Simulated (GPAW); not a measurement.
Crystal: AlPt.

```
CELL_PARAMETERS angstrom
3.09155 0.00000 0.00000
0.00000 3.09155 0.00000
0.00000 0.00000 3.09155
ATOMIC_POSITIONS crystal
Pt 0.50000 0.50000 0.50000
Al 0.00000 0.00000 0.00000
```

Measurements of this composition are mostly on another form, of space group No. 198.

* Program: GPAW 26.7.0
* Task: relaxation of cell and atoms
* Functional: PBEsol
* Dispersion: D4
* Potentials or basis: PAW data sets generated in the run's folder for this functional
* Cutoff: 600 eV
* Basis: pw
* k mesh: 9 × 9 × 9
* Occupations: fermi-dirac, width 0.05 eV
* Spin: no spin polarisation

At the start: pressure -8.4 GPa; volume 14.77 Å³/atom.

Problem. How do energy, volume and symmetry change on relaxing?

Solution. Over 4 steps the energy falls by 17.5 meV/atom and the volume is 14.13 Å³/atom (-4.3 %); space group Pm-3m (No. 221, to 0.05 Å).

The path:
```csv
step,energy change (eV),largest force (eV/Å),pressure (GPa),volume (Å³)
1,0.0000,0.0000,-8.41,29.55
2,-0.0211,0.0000,-5.46,29.06
3,-0.0349,0.0000,0.37,28.22
4,-0.0350,0.0000,-0.01,28.27
```

Final structure:
```
CELL_PARAMETERS angstrom
3.04632 0.00000 0.00000
0.00000 3.04632 0.00000
0.00000 0.00000 3.04632
ATOMIC_POSITIONS crystal
Pt 0.50000 0.50000 0.50000
Al 0.00000 0.00000 0.00000
```

Caveat: the real-space grid changes only in steps as the cell moves; pairwise dispersion overbinds metals, which lowers pressure and volume.

Time and hardware: the PBEsol+D4 cell relaxation behind this (2 atoms in its input) took 30 s of wall time on one thread of Intel Xeon 6975P-C (Granite Rapids). The host was shared with other jobs, which can slow a run.
